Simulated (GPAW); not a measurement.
Write an ASE script for GPAW 26.7.0 that does the following.

```yaml
Task: relaxation of cell and atoms
Functional: BLYP
Dispersion: D3(BJ)
Potentials_or_basis: PAW data sets generated in the run's folder for this functional
Cutoff: 800 eV
Basis: pw
k_mesh: 10 × 10 × 10
Occupations: fermi-dirac, width 0.05 eV
Spin: no spin polarisation
Eigensolver: davidson
Maxiter: 150
Optimizer: BFGS
Fmax: 0.01 eV/Å
Max_steps: 40
Convergence: density=1e-05 forces=0.0001
```

The structure of HfC lies in POSCAR:

```
HfC
1.0
    0.0000000000      2.3250000000      2.3250000000
    2.3250000000      0.0000000000      2.3250000000
    2.3250000000      2.3250000000      0.0000000000
Hf C
1 1
Direct
    0.5000000000      0.5000000000      0.5000000000
    0.0000000000      0.0000000000      0.0000000000
```

The input as run:

run.py

```python
from ase.calculators.mixing import SumCalculator
from ase.filters import FrechetCellFilter
from ase.io import read, write
from ase.optimize import BFGS
from dftd3.ase import DFTD3
from gpaw import GPAW, PW, setup_paths

setup_paths.insert(0, '.')

atoms = read('POSCAR')

calc = GPAW(mode=PW(800),
            xc='BLYP',
            kpts={'size': (10, 10, 10), 'gamma': True},
            occupations={'name': 'fermi-dirac', 'width': 0.05},
            nbands=18,
            convergence={'density': 1e-05, 'forces': 0.0001},
            eigensolver='davidson',
            maxiter=150,
            txt='gpaw.txt')
atoms.calc = SumCalculator([calc, DFTD3(method='blyp', damping='d3bj')])
opt = BFGS(FrechetCellFilter(atoms), trajectory='relax.traj', logfile='-')
done = opt.run(fmax=0.01, steps=40)
calc.write('gs.gpw')
write('result.traj', atoms)
print('Converged:', done)
print('Cell:', atoms.cell.cellpar().round(4))
print('Volume:', round(atoms.get_volume(), 4))
print(atoms.get_scaled_positions().round(5))
```

Potentials or basis: PAW data sets generated in the run's folder for this functional, pw.

Command:

```sh
$ gpaw-setup -f BLYP C Hf
$ OMP_NUM_THREADS=1 python run.py
```

It gave:

```yaml
Relaxed_volume: 12.36 Å³/atom
Relaxed_cell: a = 3.270 Å, b = 3.270 Å, c = 3.270 Å, α = 60.00°, β = 60.00°, γ = 60.00°
Space_group_after_relaxing_to_0.05_Å: Fm-3m (No. 225)
Energy_gained_by_relaxing: 2.3 meV/atom
Ionic_steps: 3
Pressure_after_relaxing: 0.0 GPa
Band_gap_on_the_k_mesh: none (metal or under the smearing width)
Dispersion_energy_per_atom: -0.861 eV
```

Caveat: the real-space grid changes only in steps as the cell moves; pairwise dispersion overbinds metals, which lowers pressure and volume.

Run time: 66 s on 1 thread of Arm Neoverse V1, on a shared host, peak memory 0.23 GiB.
